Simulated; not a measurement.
## Field gradients of CsAlF₄ from run to run

Cell of run 1: a structure deposited in the COD.

Space group P-62m (No. 189); a = 9.5000, c = 3.7130 Å, γ = 120.00°.

| site | Wyckoff | site symmetry | x | y | z |
| --- | --- | --- | --- | --- | --- |
| Cs | 3g | m2m | 0.5694 | 0.0000 | 0.5000 |
| Al | 3f | m2m | 0.2150 | 0.0000 | 0.0000 |
| F7 | 6j | m.. | 0.4191 | 0.1565 | 0.0000 |
| F13 | 3g | m2m | 0.2068 | 0.0000 | 0.5000 |
| F16 | 3f | m2m | 0.8458 | 0.0000 | 0.0000 |

One atom of each set is listed.

Relaxed positions (PBE, cell held):

Cs (0.5685, 0.0000, 0.5000)
Al (0.2190, 0.0000, 0.0000)
F7 (0.4245, 0.1585, 0.0000)
F13 (0.2104, 0.0000, 0.5000)
F16 (0.8439, 0.0000, 0.0000)

All runs are DFT with the program (plane waves and PAW, scalar-relativistic unless spin–orbit coupling is named, Γ-centred meshes, Fermi–Dirac smearing where given) in this cell.

Run 1: PBE, atoms as given; 420 eV, 3×3×7 k-points, smearing 0.02 eV.
Run 2: PBE, atoms relaxed; 420 eV, 3×3×7 k-points, smearing 0.02 eV.
Run 3: r2SCAN, at the relaxed atoms; 500 eV, 3×3×7 k-points, smearing 0.02 eV.
Run 4: PBE with spin–orbit coupling, at the relaxed atoms; 420 eV, 3×3×7 k-points, smearing 0.02 eV.

| run | Cs V_zz (η) | Al V_zz (η) | F7 V_zz (η) | F16 V_zz (η) |
| --- | --- | --- | --- | --- |
| 1 | -4.73 (0.98) | 1.86 (0.20) | 6.03 (0.06) | 10.63 (0.15) |
| 2 | 4.50 (0.94) | 1.61 (0.28) | 6.28 (0.07) | 11.01 (0.15) |
| 3 | 3.95 (0.99) | 1.58 (0.28) | 6.27 (0.05) | 10.90 (0.14) |
| 4 | ? | ? | ? | ? |

V_zz in 10²¹ V/m²; 4 of the 5 sets of like atoms are followed.

Problem. Estimate the row of run 4.

Solution. Cs: 4.51 (0.94); Al: 1.61 (0.28); F7: 6.28 (0.07); F16: 11.01 (0.15). It lies nearest to run 2, from whose tensors on these sites it differs by 0.01 at most (largest principal value of the difference). Taken one at a time, the functional (r2SCAN with its higher cutoff) moves the tensors on these sites by up to 0.55 (largest principal value of the change, on Cs), the positions of the atoms (as given or relaxed) by 0.38 (F16), spin–orbit coupling by 0.01. On some sites the largest principal value moves to another axis from run to run, and the sign of V_zz can flip with it. On Cs η is near 1, so the change of sign is little more than a relabelling of axes.

With these PAW files V_zz is typically within 2 to 3 % of all-electron values, but misses above 10 % occur on Al. In runs 1, 3 the atoms aren't at the calculated equilibrium (largest force 0.37, 0.37 eV/Å).

Timing: 4 timed runs behind this (inputs of 18 atoms) took 29 s to 4.8 min of wall time each, on one thread of Intel Xeon Platinum 8488C (Sapphire Rapids). Launch command: `dft run input.yaml --threads 1 --pin off --max-ram 3072MiB --backend cpu --events-out ev --progress --plain --runs-dir out`. The hosts were shared with other jobs. The program was a development build.
